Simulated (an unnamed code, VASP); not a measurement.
## EuS, level by level in two programs

```
Eu S
1.0
     0.00000    3.01770    3.01770
     3.01770    0.00000    3.01770
     3.01770    3.01770    0.00000
Eu S
1 1
Cartesian
  0.0000 0.0000 0.0000
  3.0177 3.0177 3.0177
```

Change from the starting cell: volume scaled by 1.04.

Single points on this cell with VASP 6.6.1 and the unnamed code. Each row is one pair of runs. Alike in all rows: spin: collinear, ferromagnetic start; k mesh: 8 × 8 × 8; smearing: fermi-dirac, width 0.05 eV; VASP's potentials, cutoff: VASP PAW PBE potentials, release 64 (Eu, S), 520 eV.

```tsv
level	unnamed code's potentials, cutoff	gap on the k mesh at the Fermi level (eV), VASP	gap on the k mesh at the Fermi level (eV), the unnamed code	pressure (GPa), VASP	pressure (GPa), the unnamed code	net moment per atom (μB), VASP	net moment per atom (μB), the unnamed code
PBE	JTH PAW, 780 eV	none	none	-4.3	-4.6	3.49	3.49
PBE	unnamed-code PAW, 420 eV	none	none	-4.3	-3.9	3.49	3.49
PBE	PseudoDojo 3+ lanthanides with PseudoDojo standard (PBE files), 770 eV	none	none	-4.3	-12.1	3.49	0.00
PBEsol	unnamed-code PAW, 420 eV	none	none	-7.0	-6.7	3.49	3.49
```

Pressure (GPa): the two programs differ by at most 7.85; net moment per atom (μB): the two programs differ by at most 3.494.

A gap of «none» marks a metal or a gap that the smearing closes.

In some rows the two programs ended in different magnetic states.

Caveats: spin-orbit coupling is left out, which moves the levels of the heavy elements (some rows); a cell with one magnetic atom can't hold antiferromagnetic order, which such compounds often take (some rows); without U or exact exchange the f levels are misplaced, which can close gaps and shift moments and volumes (some rows); the PAW data sets were made with another functional, which shifts forces and pressure a little (VASP); the 4f electrons are frozen in the core as for a trivalent ion, so they carry no moment and show no levels, and Eu and Yb are often divalent (unnamed code); the starting moments weren't kept (unnamed code); the PAW data sets come from PBE, with cores solved anew for the run's functional, which leaves a small shift of forces and pressure (unnamed code).

Wall times: PBE single point in the unnamed code (3 runs), 5.2 to 9.1 s each on 1 to 2 threads; PBEsol single point in the unnamed code, 6.7 s on one thread. They ran on various Arm Neoverse and Intel Xeon processors. The times give a sense of scale, and aren't a controlled comparison. The hosts were shared with other jobs. The unnamed code was a development build.
